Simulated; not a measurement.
Crystal: ZrO2.

```
Zr O
1.0
     0.00000    2.54507    2.54507
     2.54507    0.00000    2.54507
     2.54507    2.54507    0.00000
Zr O
1 2
Direct
  0.00000 0.00000 0.00000
  0.75000 0.75000 0.75000
  0.25000 0.25000 0.25000
```

Measurements of this composition are mostly on another form, of space group No. 14.

- Program: an electronic-structure code
- Task: relaxation of cell and atoms
- Functional: RPBE
- Potentials or basis: built-in PAW
- Cutoff: 420 eV (not typed: the program's choice for these potentials)
- k mesh: 9 × 9 × 9
- Occupations: fermi-dirac, width 0.05 eV
- Spin: no spin polarisation

At the start: volume 10.99 Å³/atom.

Problem. Where does the relaxation end?

Solution. It ends after 7 steps and the volume is 11.38 Å³/atom (+3.6 %); space group Fm-3m (No. 225, to 0.05 Å).

The path:
| step | energy change (eV) | largest force (eV/Å) | volume (Å³) |
| --- | --- | --- | --- |
| 1 | 0.0000 | 0.0000 | 32.97 |
| 2 | -0.0232 | 0.0000 | 34.29 |
| 3 | -0.0246 | 0.0000 | 34.11 |
| 4 | -0.0246 | 0.0000 | 34.10 |
| 5 | -0.0296 | 0.0000 | 34.10 |
| 6 | -0.0295 | 0.0000 | 34.14 |
| 7 | -0.0297 | 0.0000 | 34.14 |

Final structure:
```
Zr O
1.0
     0.00000    2.57484    2.57484
     2.57484    0.00000    2.57484
     2.57484    2.57484    0.00000
Zr O
1 2
Direct
  0.00000 0.00000 0.00000
  0.75000 0.75000 0.75000
  0.25000 0.25000 0.25000
```

Caveat: the plane-wave basis is chosen anew once the cell has moved, so the energies of steps on either side of that aren't comparable; the pressure holds a Pulay correction of +0.6 GPa for the finite cutoff; the PAW data sets come from PBE, with cores solved anew for the run's functional, which leaves a small shift of forces and pressure.

Time and hardware: the RPBE cell relaxation behind this (3 atoms in its input) took 3.1 s of wall time on 2 threads of Intel Xeon Platinum 8559C (Emerald Rapids), with a peak memory of 0.38 GiB. Launch command: `dft run input.yaml --threads 2 --pin off --max-ram 5632MiB --backend cpu --events-out ev --progress --plain --runs-dir out`. The host was shared with other jobs. The program was a development build.
